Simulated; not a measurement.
Input and command of a calculation (plane waves; scalar-relativistic PAW potentials unless the input names others):

```yaml
crystal:
  lattice:
    - [2.9352593682, 0.0, 0.0]
    - [0.0, 2.9352593682, 0.0]
    - [0.0, 0.0, 3.4752078846]
  atoms:
    - { symbol: Mn, position: [0.0, 0.0, 0.0], spin: 4.47 }
    - { symbol: Pt, position: [0.5, 0.5, 0.5], spin: 0.43 }
basis:
  ecutwfc: "80 eV"
kpoints:
  mp_grid: { grid: [14, 14, 12] }
hamiltonian:
  xc: r2scan
scf:
  occupations: { method: gaussian, width: 0.1 }
  max_iter: 80
output:
  forces: true
  eigenvalues: true
  stress: true
magnetization:
  spin_polarized: true
```

```bash
dft run input.yaml --threads 1 --pin off --max-ram 2560MiB --backend cpu --events-out ev --progress --plain --runs-dir out
```

Abridged log:
```
Basis set: ecut = 80 eV, 41 PW (Γ), exchange–correlation on 36×36×48 points (64 copies of the dense FFT grid, shifted against one another)
Bands: 23, of which v1, the nominal top of the filled ones, is band 17 counted from 1 (16 counted from 0)
Symmetry: 16 space group operations
k-points: 252 of 2352
SCF iter   1: F=—  HF=-16020.844346 eV  |F-HF|=—  |Δ(HF+E_count)|=         —  Δρ=1.03e0 (↑1.03e0 ↓5.86e-1) dr2=5.39e2  dr2_τ=1.05e1  dr2_m=2.17e1  M=2.545 μB ∫|m|=2.546 μB  β_m=0.59  ethr=3.10e-3  ⟨swp⟩=1.0  Hψ=24416  notcnv=0
Mixer restart at iter 1: flushing history
SCF iter   2: F=—  HF=-15853.445409 eV  |F-HF|=—  |Δ(HF+E_count)|=    1.67e2  Δρ=7.20e-1 (↑7.20e-1 ↓5.36e-1) dr2=3.50e2  dr2_τ=3.43e0  dr2_m=3.69e0  M=2.280 μB ∫|m|=2.291 μB  β_m=0.30  ethr=3.10e-3  ⟨swp⟩=2.1  Hψ=26360  notcnv=0  defer=758  κ⁻¹=1.0e0(r=1)
SCF iter   3: F=—  HF=-15588.767112 eV  |F-HF|=—  |Δ(HF+E_count)|=    2.65e2  Δρ=3.38e-1 (↑1.34e-1 ↓3.38e-1) dr2=2.84e1  dr2_τ=2.85e-1  dr2_m=1.08e1  M=1.968 μB ∫|m|=1.988 μB  β_m=0.30  ethr=3.10e-3  ⟨swp⟩=3.8  Hψ=34114  notcnv=0  defer=737  κ⁻¹=3.8e-2(r=2)
SCF iter   4: F=—  HF=-15571.684411 eV  |F-HF|=—  |Δ(HF+E_count)|=    1.71e1  Δρ=1.91e-1 (↑1.68e-1 ↓1.91e-1) dr2=1.50e0  dr2_τ=8.21e-2  dr2_m=8.42e0  M=1.690 μB ∫|m|=1.706 μB  β_m=1.00  ethr=3.10e-3  ⟨swp⟩=3.0  Hψ=26860  notcnv=0  defer=647  κ⁻¹=1.3e-2(r=3)
SCF iter   5: F=—  HF=-15580.876945 eV  |F-HF|=—  |Δ(HF+E_count)|=         —  Δρ=2.15e-2 (↑2.15e-2 ↓2.04e-2) dr2=2.50e-1  dr2_τ=2.93e-3  dr2_m=1.06e-2  M=1.191 μB ∫|m|=1.197 μB  β_m=1.00  ethr=3.10e-3  ⟨swp⟩=2.4  Hψ=21470  notcnv=0  defer=617
Mixer restart at iter 5: flushing history
SCF iter   6: F=—  HF=-15585.032562 eV  |F-HF|=—  |Δ(HF+E_count)|=         —  Δρ=6.25e-2 (↑6.02e-2 ↓6.25e-2) dr2=5.42e-2  dr2_τ=1.06e-1  dr2_m=1.00e0  M=-1.222 μB ∫|m|=1.235 μB  β_m=1.00  ethr=7.57e-4  ⟨swp⟩=1.7  Hψ=14761  notcnv=0  defer=621
Mixer restart at iter 6: flushing history
SCF iter   7: F=—  HF=-15583.630823 eV  |F-HF|=—  |Δ(HF+E_count)|=    1.40e0  Δρ=3.78e-2 (↑3.78e-2 ↓3.70e-2) dr2=1.89e-1  dr2_τ=4.30e-2  dr2_m=3.41e-1  M=0.056 μB ∫|m|=0.075 μB  β_m=0.30  ethr=1.52e-4  ⟨swp⟩=2.5  Hψ=22478  notcnv=0  defer=650
SCF iter   8: F=—  HF=-15583.280596 eV  |F-HF|=—  |Δ(HF+E_count)|=   3.50e-1  Δρ=2.45e-2 (↑2.45e-2 ↓2.20e-2) dr2=8.96e-2  dr2_τ=1.89e-3  dr2_m=1.24e-1  M=-0.103 μB ∫|m|=0.116 μB  β_m=0.55  ethr=1.52e-4  ⟨swp⟩=2.0  Hψ=17979  notcnv=0  defer=637  κ⁻¹=1.0e0(r=1)
   ...
SCF iter  16: F=—  HF=-15583.518412 eV  |F-HF|=—  |Δ(HF+E_count)|=   9.49e-4  Δρ=2.62e-4 (↑1.96e-4 ↓2.62e-4) dr2=1.89e-5  dr2_τ=6.06e-7  dr2_m=1.07e-5  M=0.004 μB ∫|m|=0.005 μB  β_m=0.30  ethr=2.21e-7  ⟨swp⟩=2.0  Hψ=16720  notcnv=0  defer=640  κ⁻¹=9.6e-5(r=6)
SCF iter  17: F=—  HF=-15583.518625 eV  |F-HF|=—  |Δ(HF+E_count)|=   2.13e-4  Δρ=6.97e-5 (↑6.02e-5 ↓6.97e-5) dr2=4.89e-6  dr2_τ=5.85e-8  dr2_m=1.60e-7  M=-0.001 μB ∫|m|=0.001 μB  β_m=0.30  ethr=5.71e-8  ⟨swp⟩=2.0  Hψ=16221  notcnv=0  defer=640  κ⁻¹=1.6e-5(r=7)
SCF iter  18: F=—  HF=-15583.518653 eV  |F-HF|=—  |Δ(HF+E_count)|=   2.71e-5  Δρ=5.43e-5 (↑4.06e-5 ↓5.43e-5) dr2=4.22e-7  dr2_τ=1.05e-8  dr2_m=5.24e-7  M=-0.001 μB ∫|m|=0.001 μB  β_m=0.30  ethr=1.48e-8  ⟨swp⟩=2.0  Hψ=15938  notcnv=0  defer=640  κ⁻¹=1.2e-5(r=8)
SCF iter  19: F=—  HF=-15583.518649 eV  |F-HF|=—  |Δ(HF+E_count)|=   3.30e-6  Δρ=9.76e-6 (↑7.12e-6 ↓9.76e-6) dr2=3.09e-8  dr2_τ=1.81e-10  dr2_m=7.06e-9  M= 0.000 μB ∫|m|=0.000 μB  β_m=0.47  ethr=1.28e-9  ⟨swp⟩=2.0  Hψ=15758  notcnv=0  defer=640  κ⁻¹=2.9e-6(r=8)
SCF iter  20: F=—  HF=-15583.518649 eV  |F-HF|=—  |Δ(HF+E_count)|=   2.27e-7  Δρ=5.93e-6 (↑5.07e-6 ↓5.93e-6) dr2=1.59e-8  dr2_τ=7.20e-11  dr2_m=1.98e-9  M= 0.000 μB ∫|m|=0.000 μB  β_m=0.30  ethr=9.37e-11  ⟨swp⟩=2.0  Hψ=14997  notcnv=0  defer=640  κ⁻¹=7.2e-7(r=8)
SCF iter  21: F=—  HF=-15583.518650 eV  |F-HF|=—  |Δ(HF+E_count)|=   2.17e-7  Δρ=2.11e-6 (↑1.74e-6 ↓2.11e-6) dr2=1.59e-9  dr2_τ=1.09e-11  dr2_m=3.12e-10  M= 0.000 μB ∫|m|=0.000 μB  β_m=0.30  ethr=4.81e-11  ⟨swp⟩=2.0  Hψ=16060  notcnv=0  defer=640  κ⁻¹=3.5e-7(r=8)
SCF iter  22: F=—  HF=-15583.518650 eV  |F-HF|=—  |Δ(HF+E_count)|=   3.37e-8  Δρ=2.78e-6 (↑2.30e-6 ↓2.78e-6) dr2=7.07e-9  dr2_τ=6.57e-11  dr2_m=2.32e-10  M= 0.000 μB ∫|m|=0.000 μB  β_m=0.55  ethr=4.83e-12  ⟨swp⟩=4.8  Hψ=39523  notcnv=0  κ⁻¹=5.1e-7(r=8)
SCF iter  23: F=-15583.518650 eV  HF=-15583.518650 eV  |F-HF|=2.22e-10  |Δ(HF+E_count)|=  5.57e-10  Δρ=5.06e-7 (↑4.68e-7 ↓5.06e-7) dr2=3.57e-10  dr2_τ=4.16e-12  dr2_m=1.27e-11  M=0.000 μB ∫|m|=0.000 μB  ethr=4.83e-12  ⟨swp⟩=2.1  Hψ=21889  notcnv=0
SCF 1 converged in 23 iterations: F = -15583.518650 eV  dr2 = 3.57e-10
the search or the solves at the SCF's close seem to have found levels that the self-consistency loop had missed (the run counts 5). By its estimate they hold under 1e-12 electrons; where the run keeps them, the occupations were computed again with them
WARN: the starting moments were not kept: the SCF closed with an absolute magnetisation of 3.6e-6 μB, where they sum to 4.9 μB in size (2 sites). That is at most 0.1 of that sum. Measured as dr2_m measures the in/out step, that magnetisation stands 2.8e-12 eV from none, at or under the dr2_threshold of 1.0e-7 eV: it is no larger than a step whose dr2_m would equal this threshold. The system may hold no moment; this SCF shows only that its start led to no more than that. To try another start: raise the starting moments (crystal.atoms[].spin, magnetization.per_species, magnetization.initial_magn ...
this state was not tested for a lower state beside it, because the mixer in use, unlike msr1, does not test its closes by its own steps (another_mixer; see scf.mixing.algorithm and scf.lower_state_search)
SCF converged after 23 iterations
Magnetization: 0.0000 μB (16.5000 up, 16.5000 down)
Absolute magnetization: 0.0000 μB (∫|ρ↑−ρ↓|, with the PAW one-centre terms)
Spin contamination: 0.0000 ħ² per cell (⟨S²⟩ above its minimum at these occupations)
Per-site moments (μB) at R_I (Å): [(1.20459147e-6, 1.11658357), (1.18835154e-7, 1.11658357)]
Free energy (F): -15583.518650 eV
Harris-Foulkes:  -15583.518650 eV  (|F-HF|=2.22e-10)
Internal energy: -15583.511127 eV  (E = F + TS)
E sigma→0 (E₀):  -15583.514888 eV
Entropy (-TS):   -0.007523 eV (-3.762 meV/atom)
Fermi energy:    31.963419 eV
--- Forces (eV/Å), atoms counted from 1 ---
  atom   1  Mn     0.00000000     0.00000000     0.00000000
  atom   2  Pt     0.00000000     0.00000000     0.00000000
--- Stress (GPa, compression-positive) ---
     -593.659048       0.000000       0.000000
        0.000000    -593.659048       0.000000
        0.000000       0.000000    -625.758964
  P = ⅓ Tr σ = -604.3590 GPa (-6043.590 kbar)
```

Problem. Find the fault.

Solution. The fault is a cutoff far too low (basis.ecutwfc: 500 → "80 eV", the first being the value of the sound run). Setting it back cures it. The log, from which this was withheld above, says: «Warning: basis.ecutwfc = 80 eV is below the records' recommended 500 eV, and the density's cutoff is lower with it unless basis.ecutrho_ratio is high enough to keep the records' density cutoff: compare with a run at a higher cutoff» The run converged all the same, with an energy at zero smearing 429.3 eV/atom above the reference's, pressure -604.36 GPa, largest force 0.000 eV/Å, no gap on the mesh, so convergence alone doesn't show that an input is right. A reference run on usual settings, whose relaxation ended at this geometry, converged, and the end of its own relaxation has pressure 0.02 GPa, largest force 0.000 eV/Å, no gap on the mesh.

Time: 37 s on 1 thread of Arm Neoverse V1 (shared host), peak memory 0.34 GiB.